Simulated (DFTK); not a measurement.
MnPd in DFTK: convergence with smearing width

The system is MnPd.

```
CELL_PARAMETERS angstrom
2.87700 0.00000 0.00000
0.00000 2.87700 0.00000
0.00000 0.00000 3.58500
ATOMIC_POSITIONS crystal
Pd 0.50000 0.50000 0.50000
Mn 0.00000 0.00000 0.00000
```

```yaml
Program: DFTK 0.8.2
Task: convergence study
Functional: PBEsol
Potentials_or_basis: SPMS 1.0 (PBE)
Cutoff: 1225 eV
k_mesh: 4 × 4 × 4
Occupations: gaussian, width 0.5 eV
Spin: collinear spin, ferromagnetic start
Starting_moments: "[0.0, 4.0] μB"
```

These are the settings of the first run; the series varies smearing width, with any setting tied to it.

Hardware: 1 thread of Intel(R) Xeon(R) 6975P-C (Granite Rapids), on a shared host.

```csv
smearing width,"energy less the tightest run, at zero smearing (meV/atom)",absolute moment (μB),SCF cycles
0.5 eV,-0.58,4.37,14
0.3 eV,-3.23,4.42,14
0.2 eV,-1.95,4.44,14
0.1 eV,-0.53,4.48,15
0.05 eV,-0.31,4.52,17
0.025 eV,-0.09,4.53,20
0.01 eV,0.00,4.53,17
```

Against the tightest run, the energy stays within 1 meV/atom from 0.1 eV on; the absolute moment stays within 0.02 μB from 0.05 eV on. Narrower smearing needs a denser k mesh, so at a fixed mesh the narrowest width isn't the most accurate. The tightest run that finished is the yardstick and may itself not be fully converged.

Caveat, for the tightest run too: the k mesh is coarse (spacing up to 0.55 Å⁻¹), so the values aren't converged.

Time and hardware: 7 timed runs behind this took 61 to 88 s of wall time each (median 67 s), on one thread of Intel Xeon 6975P-C (Granite Rapids). Launch command: `julia --threads=1 run.jl`. The machines were shared with other jobs.
